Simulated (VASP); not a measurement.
Crystal: CaCuO2.

```xyz
4
Lattice="3.8970 0.0000 0.0000 0.0000 3.8970 0.0000 0.0000 0.0000 3.2110" Properties=species:S:1:pos:R:3 pbc="T T T"
Cu    0.0000    0.0000    0.0000
Ca    1.9485    1.9485    1.6055
O     1.9485    0.0000    0.0000
O     0.0000    1.9485    0.0000
```

The cell comes from a database or a generator and needn't be the stable form of this composition.

* Program: VASP 6.6.1
* Task: single point
* Functional: PBE
* Potentials or basis: VASP PAW PBE potentials, release 64 (Cu, Ca_sv, O)
* Cutoff: 520 eV
* k mesh: 7 × 7 × 8
* Occupations: fermi-dirac, width 0.05 eV
* Spin: no spin polarisation

On this cell: pressure -1.2 GPa; largest force under 0.003 eV/Å; band gap on the k mesh none (metal or under the smearing width).

The same run follows on a disturbed copy (atoms moved at random, drawn with an rms of 0.05 Å):

```xyz
4
Lattice="3.8970 0.0000 0.0000 0.0000 3.8970 0.0000 0.0000 0.0000 3.2110" Properties=species:S:1:pos:R:3 pbc="T T T"
Cu   -0.0540   -0.0325   -0.0215
Ca    1.9440    1.9640    1.6356
O     1.9541    0.0068    0.0015
O    -0.0156    1.9822    0.0199
```

Q: What changes?

A: The energy (extrapolated to zero smearing) moves by +14.5 meV/atom; pressure -0.4 GPa; largest force 1.261 eV/Å; band gap on the k mesh none (metal or under the smearing width).

Forces in eV/Å, atoms in the order of the input:
```
Cu   0.848  0.924  0.129
Ca  -0.113 -0.098 -0.088
O   -0.760  0.037 -0.019
O    0.024 -0.863 -0.023
```

Stress tensor (GPa, compression positive):
```
-0.60 -0.09 -0.02
-0.09 -0.44 -0.07
-0.02 -0.07 -0.24
```

Caveats: an odd number of electrons without spin polarisation forces a metal; a magnetic or distorted state may lie lower; the run has no spin polarisation; semilocal functionals often make such compounds metallic where correlation or magnetic order opens a gap, which also shifts bond lengths.

Of two timed runs behind this (PBE single point; inputs of 4 atoms), the shorter took 32 s of wall time and the longer 1.9 min, on one MPI rank of AMD EPYC 9R45 (Zen 5). Launch command: `mpirun -np 1 vasp_std > vasp.out`. The hosts were shared with other jobs.
